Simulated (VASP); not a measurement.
Input of a VASP 6.6.1 run:

File INCAR:

```
PREC = Accurate
ENCUT = 600
EDIFF = 1E-6
ISMEAR = -1
SIGMA = 0.05
LREAL = F
LASPH = T
NELM = 100
ALGO = Normal
ISIF = 3
LWAVE = F
LCHARG = F
GGA = PE
IVDW = 2
IBRION = 2
NSW = 60
EDIFFG = -0.01
```

The input KPOINTS:

```
Automatic mesh
0
Gamma
  9 9 3
```

Contents of POSCAR:

```
TaS2
1.0
    3.3385202152      0.0000000000      0.0000000000
   -1.6692601076      2.8912433174      0.0000000000
    0.0000000000      0.0000000000     12.5510734900
Ta S
2 4
Direct
    0.0000000000      0.0000000000      0.7500000000
    0.0000000000      0.0000000000      0.2500000000
    0.3333333333      0.6666666667      0.3734672200
    0.6666666667      0.3333333333      0.8734672200
    0.6666666667      0.3333333333      0.6265327800
    0.3333333333      0.6666666667      0.1265327800
```

Potentials or basis: VASP PAW PBE potentials, release 64 (Ta_pv, S).

Command:

```sh
$ cat potpaw_PBE.64/Ta_pv/POTCAR potpaw_PBE.64/S/POTCAR > POTCAR
$ mpirun -np 1 vasp_std > vasp.out
```

(1) What does it give for the relaxed cell?

(2) Estimate the band gap on the k mesh.

(3) Estimate the relaxed volume.

Results:

(1) a = 3.314 Å, b = 3.314 Å, c = 11.653 Å, α = 90.00°, β = 90.00°, γ = 120.00°.

(2) none (metal or under the smearing width).

(3) 18.47 Å³/atom.

Caveat: atom-pairwise D2, TS and ULG terms overbind metals.

Cost: the VASP run behind this (6 atoms in its input) took 11 min (wall time) on one MPI rank of Intel Xeon Platinum 8559C (Emerald Rapids). The host was shared, so the time is rough.
